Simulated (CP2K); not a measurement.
Runs of CP2K 2026.2 on W. The structure is cubic, space group Im-3m (No. 229). Conventional cell: a = 3.165 Å, b = 3.165 Å, c = 3.165 Å, α = 90.00°, β = 90.00°, γ = 90.00°. W (site symmetry m-3m) has 8 W at 2.74 Å as nearest neighbours. 

```csv
level,gap on the mesh (eV),pressure (GPa),relaxed volume (Å³/atom)
PBE,none,0.0,16.01
LDA,none,0.0,15.49
WC,none,0.0,15.74
PBEsol,none,0.0,(a)
```

Alike in all rows: task relaxation of cell and atoms; potentials or basis POTENTIAL_UZH W GTH-PBE-q14; TZVP-MOLOPT-PBE-GTH basis; no spin polarisation; cell relaxed; k mesh 9 × 9 × 9; smearing fermi-dirac 0.05 eV.

Estimate the missing entries.

(a) 15.65.

Caveats: the basis of atomic orbitals isn't converged, which shifts pressures, moduli and gaps; the run breaks the cell's symmetry a little; the potentials were made for another functional, which shifts forces and pressure (some runs).

A k mesh can miss the band edges, and the runs leave out spin-orbit coupling on W.

A gap of «none» marks a metal or a gap under the smearing width.

Wall times: PBE cell relaxation, 4 min; WC cell relaxation, 4 min; PBEsol cell relaxation, 4.1 min; LDA cell relaxation, 4.3 min. They ran on one thread of Arm Neoverse V1. Launch command: `OMP_NUM_THREADS=1 cp2k.psmp -i w_vcrelax.inp -o w_vcrelax.out`. Each time covers all that its run computed. The hosts were shared, so the times are rough.
